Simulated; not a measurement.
Relaxed bulk LiAu, space group Pm-3m (No. 221):

```cif
data_structure
_symmetry_space_group_name_H-M 'Pm-3m'
_symmetry_Int_Tables_number 221
_cell_length_a 3.1230
_cell_length_b 3.1230
_cell_length_c 3.1230
_cell_angle_alpha 90.000
_cell_angle_beta 90.000
_cell_angle_gamma 90.000
_cell_volume 30.46
loop_
_atom_site_label
_atom_site_type_symbol
_atom_site_symmetry_multiplicity
_atom_site_Wyckoff_symbol
_atom_site_fract_x
_atom_site_fract_y
_atom_site_fract_z
_atom_site_occupancy
Au1 Au 1 b 0.50000 0.50000 0.50000 1
Li1 Li 1 a 0.00000 0.00000 0.00000 1
```

Miller indices refer to the conventional cell of Pm-3m (No. 221), a = 3.123 Å, b = 3.123 Å, c = 3.123 Å, α = 90.00°, β = 90.00°, γ = 90.00°.

The (110) slab of 5 planes, 8.8 Å thick with 15 Å of vacuum as cut; outer planes LiAu (top) and LiAu (bottom).

These are results of an electronic-structure code, DFT PBE, scalar-relativistic, plane waves, PAW, not measurements. Plane waves to 420 eV, a k mesh through Γ of 11×8×1 on the computed 10-atom cell and Gaussian smearing (0.10 eV); no spin polarisation. The cell repeats along c with a dipole correction in the vacuum.

With the atoms at the bulk's places:

```yaml
Surface_energy_mean_of_both_faces: 0.66 J/m²
Work_function: 4.14 eV
```

(1) What changes when all atoms relax?

Slabs this thin can still miss converged surface energies by a few hundredths of a J/m² and work functions by about a tenth of an eV.

Spin-orbit coupling is left out, which matters for the bands of heavy elements. LiAu comes from a database of computed cells and wasn't matched to a measured crystal.

Results:

(1) The energy falls by 0.031 J/m² a face, and the largest move is 0.13 Å.

```yaml
Surface_energy_mean_of_both_faces: 0.63 J/m²
Work_function: 3.84 eV
```

```
plane (bottom to top)  atoms  spacing to next, bulk (Å)  relaxed (Å)  change (%)  rumpling (Å)
                    1   LiAu                      2.208        2.217        +0.4         0.252
                    2   LiAu                      2.208        2.207         0.0         0.033
                    3   LiAu                      2.208        2.207         0.0         0.000
                    4   LiAu                      2.208        2.217        +0.4         0.033
                    5   LiAu                                                             0.252
```

γ = (E_slab − N·E_bulk)/2A = 1.089 eV / (2 × 13.79 Å²) = 39.5 meV/Å² = 0.63 J/m², with N = 10 atoms. The cut crosses 4 bonds a cell (neighbours within 10 % of the shortest distances), so each costs 0.27 eV on this count. The top plane, flat in the bulk, buckles with Li 0.25 Å above Au.

Wall time of the runs, where recorded: PBE cell relaxation (2 atoms), 6.6 s; PBE single point (2 runs, 2 to 10 atoms), 4.1 to 44 s each; PBE relaxation (10 atoms), 2.5 min. They ran on 2 threads of Arm Neoverse V1. Launch command: `dft run input.yaml --threads 2 --pin off --max-ram 5632MiB --backend cpu --events-out ev --progress --plain --runs-dir out`. This isn't a like-for-like benchmark. The hosts were shared, and the program was a development build.
